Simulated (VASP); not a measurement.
# GaP (P6_3mc) in VASP: further runs, part 2 of 2

VASP 6.6.1. The steps go on from the part before.

### Step 3. Relaxation of cell and atoms, PBEsol

This run uses another cell than the first one, of 20.24 Å³/atom, 1.007 times its volume.

INCAR reads:

```
SYSTEM = GaP
PREC = Accurate
ENCUT = 600
EDIFF = 1E-6
ISMEAR = 0
SIGMA = 0.02
LREAL = .FALSE.
LASPH = .TRUE.
NELM = 100
ALGO = Normal
ISIF = 3
LWAVE = .FALSE.
LCHARG = .FALSE.
GGA = PS
IBRION = 2
NSW = 100
EDIFFG = -0.005
```

KPOINTS reads:

```
regular mesh
0
G
  9 9 4
  0 0 0
```

POSCAR reads:

```
GaP
1.0
    3.8417188846      0.0000000000      0.0000000000
   -1.9208594423      3.3270261483      0.0000000000
    0.0000000000      0.0000000000      6.3329327300
Ga P
2 2
Direct
    0.6666666700      0.3333333300      0.5000544900
    0.3333333300      0.6666666700      0.0000544900
    0.6666666700      0.3333333300      0.8739455100
    0.3333333300      0.6666666700      0.3739455100
```

Potentials or basis: VASP PAW PBE potentials, release 64 (Ga_d, P).

Started as:

```
$ cat potpaw_PBE.64/Ga_d/POTCAR potpaw_PBE.64/P/POTCAR > POTCAR
$ mpirun -np 1 vasp_std > vasp.out
```

OUTCAR:

```text
SYSTEM = GaP
   PREC = Accurate
   ENCUT = 600
   EDIFF = 1E-6
   ISMEAR = 0
   LREAL = .FALSE.
   LASPH = .TRUE.
   NELM = 100
   ISIF = 3
   GGA = PS
   IBRION = 2
   NSW = 100
   EDIFFG = -0.005

 ion  position               nearest neighbor table
   1  0.667  0.333  0.500-   4 2.36   4 2.36   4 2.36   3 2.37
   2  0.333  0.667  0.000-   3 2.36   3 2.36   3 2.36   4 2.37
   3  0.667  0.333  0.874-   2 2.36   2 2.36   2 2.36   1 2.37
   4  0.333  0.667  0.374-   1 2.36   1 2.36   1 2.36   2 2.37

  LATTYP: Found a hexagonal cell.
 ALAT       =     3.8417188846
 C/A-ratio  =     1.6484633364

  Lattice vectors:

 A1 = (   3.8417188846,   0.0000000000,   0.0000000000)
 A2 = (  -1.9208594423,   3.3270261483,   0.0000000000)
 A3 = (   0.0000000000,   0.0000000000,   6.3329327300)

Analysis of symmetry for initial positions (statically):
=====================================================================
 Subroutine PRICEL returns:
 Original cell was already a primitive cell.

[... 177 lines left out ...]

  energy without entropy =      -19.81217161  energy(sigma->0) =      -19.81217161

------------------------ aborting loop because EDIFF is reached ----------------------------------------

  FORCE on cell =-STRESS in cart. coord.  units (eV):
  Direction    XX          YY          ZZ          XY          YZ          ZX
  --------------------------------------------------------------------------------------
  -------------------------------------------------------------------------------------
  Total       -0.3865345     -0.3865345     -0.3953624      0.0000000     -0.0000000      0.0000000
  in kB       -7.6508942     -7.6508942     -7.8256287      0.0000000     -0.0000000      0.0000000
  external PRESSURE =      -7.7091391 kB  Pullay stress =       0.0000000 kB
[... 177 lines left out ...]
--------------------------------------- Ionic step        6  -------------------------------------------

 number of electron      36.0000001 magnetization

 Free energy of the ion-electron system (eV)
  ---------------------------------------------------
  ext. energy  EPLUGINS =         0.00000000
  ---------------------------------------------------
  free energy    TOTEN  =       -19.81345649 eV

  energy without entropy =      -19.81345649  energy(sigma->0) =      -19.81345649

 E-fermi :   4.9032     XC(G=0): -10.0513

 val. band max:        4.7500982152   @ k =   0.0000   0.0000   0.0000
 cond. band min:       6.0447079333   @ k =   0.0000   0.0000   0.0000
 fundamental gap:      1.2946097181
 Fermi energy:         4.9032363829

 k-point     1 :       0.0000    0.0000    0.0000
  band No.  band energies     occupation
      1      -9.9960      2.00000
      2      -9.9102      2.00000
      3      -9.9054      2.00000
      4      -9.9054      2.00000
      5      -9.8906      2.00000
      6      -9.8906      2.00000
[... 589 lines left out ...]
     21       8.3390      0.00000
     22      11.0593      0.00000

 [... further k-points ...]
[... 5 lines left out ...]
  --------------------------------------------------------------------------------------
  -------------------------------------------------------------------------------------
  Total        0.0020499      0.0020499     -0.0027226      0.0000000     -0.0000000     -0.0000000
  in kB        0.0408863      0.0408863     -0.0543044      0.0000000     -0.0000000     -0.0000000
  external PRESSURE =       0.0091560 kB  Pullay stress =       0.0000000 kB
[... 19 lines left out ...]
  FREE ENERGIE OF THE ION-ELECTRON SYSTEM (eV)
  ---------------------------------------------------
  free  energy   TOTEN  =       -19.8134564892 eV

  energy  without entropy=      -19.8134564892  energy(sigma->0) =      -19.81345649

 reached required accuracy - stopping structural energy minimisation
```

OSZICAR:

```text
N       E                     dE             d eps       ncg     rms          rms(c)
DAV:   1     0.256335458138E+03    0.25634E+03   -0.19252E+04  1584   0.264E+03
DAV:   2     0.952457401935E+01   -0.24681E+03   -0.24123E+03  1686   0.528E+02
DAV:   3    -0.193436720002E+02   -0.28868E+02   -0.28400E+02  1866   0.139E+02
DAV:   4    -0.203682455786E+02   -0.10246E+01   -0.10228E+01  2102   0.269E+01
[... 40 lines left out ...]
       N       E                     dE             d eps       ncg     rms          rms(c)
DAV:   1    -0.198134635420E+02   -0.76538E-05   -0.10280E-04  2016   0.179E-01    0.158E-02
DAV:   2    -0.198134579431E+02    0.55989E-05   -0.13753E-05  1986   0.731E-02    0.739E-03
DAV:   3    -0.198134565308E+02    0.14123E-05   -0.20762E-06   864   0.264E-02    0.138E-03
DAV:   4    -0.198134564892E+02    0.41615E-07   -0.60190E-07   876   0.959E-03
   6 F= -.19813456E+02 E0= -.19813456E+02  d E =-.128487E-02
```

Wall time 1.9 min (1 thread of AMD EPYC 9R45 (Zen 5), shared host); peak memory 0.24 GiB.

Results:

- Free energy: -19.8135 eV
- Relaxed volume: 20.08 Å³/atom
- Relaxed cell: a = 3.832 Å, b = 3.832 Å, c = 6.317 Å, α = 90.00°, β = 90.00°, γ = 120.00°
- Space group after relaxing (to 0.05 Å): P6_3mc (No. 186)
- Energy gained by relaxing: 0.3 meV/atom
- Ionic steps: 6
- Pressure after relaxing: 0.0 GPa
- Band gap on the k mesh: 1.29 eV, direct

Step by step:
```tsv
step	energy change (eV)	largest force (eV/Å)	pressure (GPa)	volume (Å³)
1	0.0000	0.0030	-0.77	80.94
2	-0.0004	0.0044	0.51	79.81
3	-0.0013	0.0003	-0.04	80.35
4	-0.0013	0.0010	0.07	80.31
5	-0.0013	0.0005	-0.07	80.34
6	-0.0013	0.0008	0.00	80.33
```

Final structure:
```yaml
crystal:
  lattice:
    - [3.83200, 0.00000, 0.00000]
    - [-1.91600, 3.31861, 0.00000]
    - [0.00000, 0.00000, 6.31654]
  atoms:
    - { symbol: Ga, position: [0.66667, 0.33333, 0.50004] }
    - { symbol: Ga, position: [0.33333, 0.66667, 0.00004] }
    - { symbol: P, position: [0.66667, 0.33333, 0.87396] }
    - { symbol: P, position: [0.33333, 0.66667, 0.37396] }
```

Caveat: the PAW data sets were made with another functional, which shifts forces and pressure a little; an odd mesh through Γ misses points on the zone boundary, where band edges often lie.
